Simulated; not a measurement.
Input deck for the program, then the block of the output on the nuclei.

The cell is a Materials Project structure (computed, not necessarily an observed phase).

```yaml
crystal:
  lattice:
    - [-1.9553440065, 1.9553440065, 14.0916181239]
    - [1.9553440065, -1.9553440065, 14.0916181239]
    - [1.9553440065, 1.9553440065, -14.0916181239]
  atoms:
    - { symbol: Sr, position: [0.5684863, 0.5684863, 0.0] }
    - { symbol: Sr, position: [0.4315137, 0.4315137, 0.0] }
    - { symbol: Sr, position: [0.29758594, 0.29758594, 0.0] }
    - { symbol: Sr, position: [0.70241406, 0.70241406, 0.0] }
    - { symbol: Ti, position: [0.0, 0.0, 0.0] }
    - { symbol: Ti, position: [0.85990863, 0.85990863, 0.0] }
    - { symbol: Ti, position: [0.14009137, 0.14009137, 0.0] }
    - { symbol: O, position: [0.63890084, 0.13890084, 0.5] }
    - { symbol: O, position: [0.79064082, 0.79064082, 0.0] }
    - { symbol: O, position: [0.20935918, 0.20935918, 0.0] }
    - { symbol: O, position: [0.0, 0.5, 0.5] }
    - { symbol: O, position: [0.5, 0.0, 0.5] }
    - { symbol: O, position: [0.06946709, 0.06946709, 0.0] }
    - { symbol: O, position: [0.93053291, 0.93053291, 0.0] }
    - { symbol: O, position: [0.13890084, 0.63890084, 0.5] }
    - { symbol: O, position: [0.86109916, 0.36109916, 0.5] }
    - { symbol: O, position: [0.36109916, 0.86109916, 0.5] }
kpoints:
  mp_grid: { grid: [8, 8, 8] }
scf:
  occupations: { method: fermi_dirac, width: 0.02 }
hamiltonian:
  xc: pbe
  pseudopotentials: { kind: paw, frozen_core: stored }
output:
  forces: true
  stress: true
  populations: true
  efg: { quadrupole_moments_barn: { Sr: 0.305, Ti: 0.247, O: -0.02558 } }
```

```sh
dft run input.yaml --threads 1 --pin off --max-ram 3072MiB --backend cpu --events-out ev --progress --plain --runs-dir out
```

Of the output, the block on the nuclei alone is shown; the set-up, the SCF iterations, energies, forces and stress are cut. One atom of each set with nearly equal values is shown.

```
--- PAW observables at the nuclei: V_zz in 10²¹ V/m², potentials from the cell's mean, atoms counted from 1 ---
  atom   1  Sr V_zz =    +0.711721   η = 0.0000   by run symmetry: allowed   C_q = +5.2488 MHz
            electrostatic potential = -5512.126874 V   contact ρ = none
  atom   3  Sr V_zz =    -4.397301   η = 0.0000   by run symmetry: allowed   C_q = -32.4295 MHz
            electrostatic potential = -5512.190007 V   contact ρ = none
  atom   5  Ti V_zz =    -0.257610   η = 0.0000   by run symmetry: allowed   C_q = -1.5386 MHz
            electrostatic potential = -2528.879195 V   contact ρ = none
  atom   6  Ti V_zz =    -0.538292   η = 0.0000   by run symmetry: allowed   C_q = -3.2149 MHz
            electrostatic potential = -2528.805075 V   contact ρ = none
  atom   8  O  V_zz =    +1.415403   η = 0.5374   by run symmetry: allowed   C_q = -0.8755 MHz
            electrostatic potential = -626.217783 V   contact ρ = none
  atom   9  O  V_zz =    -0.665375   η = 0.0000   by run symmetry: allowed   C_q = +0.4115 MHz
            electrostatic potential = -626.475924 V   contact ρ = none
  atom  11  O  V_zz =    +1.388028   η = 0.2827   by run symmetry: allowed   C_q = -0.8585 MHz
            electrostatic potential = -626.349764 V   contact ρ = none
  atom  13  O  V_zz =    +1.410496   η = 0.0000   by run symmetry: allowed   C_q = -0.8724 MHz
            electrostatic potential = -626.460737 V   contact ρ = none
```

The run took 74 s of wall time (74 s of CPU time) and 0.98 GiB at its peak, on 1 thread of Intel Xeon Platinum 8259CL CPU @ 2.50GHz (Skylake/Cascade Lake) (x86_64; 16 cores open to the job, memory cap 3.0 GiB, no GPU), a shared host with a load of 0.3 a core.

Without spin–orbit coupling (the program notes it for Sr) the gradients can shift by some per cent, and by up to a factor of two, as the program warns.
